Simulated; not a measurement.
Input and command of a calculation (plane waves; scalar-relativistic PAW potentials unless the input names others):

```yaml
crystal:
  lattice:
    - [3.0803702165, -4.5008856823, -0.1562815393]
    - [3.0803702165, 4.5008856823, -0.1562815393]
    - [-2.8557581335, 0.0, 4.6383318436]
  atoms:
    - { symbol: Cs, position: [0.0, 0.0, 0.5] }
basis:
  ecutwfc: "20 eV"
kpoints:
  mp_grid: { grid: [8, 8, 8] }
hamiltonian:
  xc: r2scan
scf:
  occupations: { method: gaussian, width: 0.15 }
  max_iter: 80
output:
  forces: true
  eigenvalues: true
  stress: true
```

```bash
dft run input.yaml --threads 1 --pin off --max-ram 2560MiB --backend cpu --events-out ev --progress --plain --runs-dir out
```

Abridged log:
```
Basis set: ecut = 20 eV, 19 PW (Γ), exchange–correlation on 32×32×32 points (64 copies of the dense FFT grid, shifted against one another)
Bands: 9, of which v1, the nominal top of the filled ones, is band 5 counted from 1 (4 counted from 0)
Symmetry: 4 space group operations
k-points: 150 of 512
SCF iter   1: F=—  HF=-5624.089270 eV  |F-HF|=—  |Δ(HF+E_count)|=         —  Δρ=1.21e-1  dr2=4.36e1  dr2_τ=9.15e-1  ethr=1.77e-3  ⟨swp⟩=1.0  Hψ=3805  notcnv=0
SCF iter   2: F=—  HF=-5612.252337 eV  |F-HF|=—  |Δ(HF+E_count)|=    1.18e1  Δρ=8.28e-2  dr2=2.21e1  dr2_τ=3.30e-2  ethr=1.77e-3  ⟨swp⟩=2.0  Hψ=3876  notcnv=0  defer=11
SCF iter   3: F=—  HF=-5599.726757 eV  |F-HF|=—  |Δ(HF+E_count)|=    1.25e1  Δρ=1.60e-2  dr2=1.36e0  dr2_τ=1.83e-3  ethr=1.77e-3  ⟨swp⟩=4.1  Hψ=4450  notcnv=0  defer=11
SCF iter   4: F=—  HF=-5599.368974 eV  |F-HF|=—  |Δ(HF+E_count)|=   3.58e-1  Δρ=5.54e-3  dr2=7.88e-2  dr2_τ=2.85e-4  ethr=1.77e-3  ⟨swp⟩=2.3  Hψ=3117  notcnv=0  defer=8
SCF iter   5: F=—  HF=-5599.408119 eV  |F-HF|=—  |Δ(HF+E_count)|=   3.91e-2  Δρ=1.21e-3  dr2=4.66e-3  dr2_τ=6.90e-6  ethr=8.75e-4  ⟨swp⟩=1.0  Hψ=2006  notcnv=0  defer=8
SCF iter   6: F=—  HF=-5599.408375 eV  |F-HF|=—  |Δ(HF+E_count)|=   2.57e-4  Δρ=2.59e-4  dr2=1.86e-4  dr2_τ=2.98e-7  ethr=5.18e-5  ⟨swp⟩=1.0  Hψ=1342  notcnv=0  defer=8
SCF iter   7: F=—  HF=-5599.408488 eV  |F-HF|=—  |Δ(HF+E_count)|=   1.13e-4  Δρ=4.52e-5  dr2=4.48e-6  dr2_τ=7.83e-9  ethr=2.06e-6  ⟨swp⟩=1.4  Hψ=1413  notcnv=0  defer=8
SCF iter   8: F=—  HF=-5599.408491 eV  |F-HF|=—  |Δ(HF+E_count)|=   2.92e-6  Δρ=5.33e-6  dr2=5.17e-8  dr2_τ=6.95e-11  ethr=1.11e-9  ⟨swp⟩=3.7  Hψ=5900  notcnv=0
SCF iter   9: F=-5599.408491 eV  HF=-5599.408491 eV  |F-HF|=6.46e-10  |Δ(HF+E_count)|=   3.54e-8  Δρ=7.35e-7  dr2=1.57e-9  dr2_τ=1.59e-12  ethr=5.74e-10  ⟨swp⟩=1.9  Hψ=3564  notcnv=0
the search or the solves at the SCF's close seem to have found levels that the self-consistency loop had missed (the run counts 6). By its estimate they hold under 1e-12 electrons; where the run keeps them, the occupations were computed again with them
SCF 1 converged in 9 iterations: F = -5599.408491 eV  dr2 = 1.57e-9
SCF converged after 9 iterations
Free energy (F): -5599.408491 eV
Harris-Foulkes:  -5599.408491 eV  (|F-HF|=6.46e-10)
Internal energy: -5599.390887 eV  (E = F + TS)
E sigma→0 (E₀):  -5599.399689 eV
Entropy (-TS):   -0.017604 eV (-17.604 meV/atom)
Fermi energy:    3.591861 eV
--- Forces (eV/Å), atoms counted from 1 ---
  atom   1  Cs     0.00000000     0.00000000     0.00000000
--- Stress (GPa, compression-positive) ---
       -3.114926       0.000000      -0.043006
        0.000000      -4.141806       0.000000
       -0.043006       0.000000      -4.094191
  P = ⅓ Tr σ = -3.7836 GPa (-37.836 kbar)
```

Task: What should be changed?

Result: The fault is a cutoff far too low (basis.ecutwfc: 500 → "20 eV", the first being the value of the sound run). Setting it back cures it. The log, from which this was withheld above, says: «Warning: basis.ecutwfc = 20 eV is below the records' recommended 500 eV, and the density's cutoff is lower with it unless basis.ecutrho_ratio is high enough to keep the records' density cutoff: compare with a run at a higher cutoff» The run converged all the same, with an energy at zero smearing 86.5 eV/atom above the reference's, pressure -3.78 GPa, largest force 0.000 eV/Å, no gap on the mesh, so convergence alone doesn't show that an input is right. A reference run from the same start on usual settings converged with pressure -0.01 GPa, largest force 0.000 eV/Å, no gap on the mesh.

The run took 1.3 s on 1 thread of Arm Neoverse V1, on a shared host, peak memory 0.24 GiB.